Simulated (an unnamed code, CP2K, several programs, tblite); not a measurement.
Energy against volume for a 5-atom cell of Ag₃SI started from a crystallographic database, at fixed shape and fractional coordinates, computed by several methods (PBE and r2SCAN, where shown, with plane waves in the unnamed code); the cell shown is that of r2SCAN. It is cubic, Pm-3m (No. 221); a = 4.960 Å in the conventional setting, 24.41 Å³ an atom. Ag is surrounded by 2 S at 2.48 Å and 4 I at 3.51 Å; S is surrounded by 6 Ag at 2.48 Å; I is surrounded by 12 Ag at 3.51 Å. Calculated for a static, non-magnetic cell. Energies count from each curve's lowest point; fits are third-order Birch-Murnaghan.

```
Ag S I
1.0
     4.96007    0.00000    0.00000
     0.00000    4.96007    0.00000
     0.00000    0.00000    4.96007
Ag S I
3 1 1
Direct
  0.50000 0.50000 0.00000
  0.00000 0.50000 0.50000
  0.50000 0.00000 0.50000
  0.50000 0.50000 0.50000
  0.00000 0.00000 0.00000
```

PBE/SZV (CP2K), on the shape of the cell shown:
```tsv
V (Å³/atom)	E (meV/atom)
21.477	243.46
22.942	112.88
24.406	38.54
25.870	4.68
27.335	0.00
```
The lowest point is an end point, so the minimum isn't bracketed.

PBE, on the shape of its own relaxed cell:
```
V (Å³/atom)  E (meV/atom)
     23.404         14.34
     24.151          3.34
     24.898          0.00
     25.645          2.99
     26.392         11.21
```
V₀ = 24.89 Å³ an atom and B₀ = 45 GPa.

**Question.** GFN2-xTB (tblite), on the shape of the cell shown, as a cluster of 40 atoms at the zone centre, gives
```
V (Å³/atom)  E (meV/atom)
     21.477        101.41
     22.942         33.47
     24.406          3.13
     25.870          0.00
     27.335         16.31
```
What equilibrium volume and bulk modulus follow?

**Answer.** V₀ = 25.33 Å³ an atom and B₀ = 41 GPa.

PBE/DZVP (CP2K), on the shape of the cell shown:
```csv
V (Å³/atom),E (meV/atom)
21.477,105.81
22.942,33.28
24.406,2.25
25.870,0.00
27.335,17.57
```
V₀ = 25.26 Å³ an atom and B₀ = 43 GPa.

**Question.** r2SCAN, on the shape of its own relaxed cell, gives
```tsv
V (Å³/atom)	E (meV/atom)
22.942	16.06
23.674	3.78
24.406	0.00
25.138	3.28
25.870	12.46
```
What equilibrium volume and bulk modulus follow?

**Answer.** V₀ = 24.41 Å³ an atom and B₀ = 51 GPa.

Wall times, where recorded: PBE single point in the unnamed code (5 runs, 5 atoms), 1.9 to 2 s each on 2 threads; r2SCAN single point in the unnamed code (5 runs, 5 atoms), 4.2 to 5.2 s each on 2 threads. They ran on Arm Neoverse V1. The times give a sense of scale, and aren't a controlled comparison. The hosts were shared, and the unnamed code was a development build.
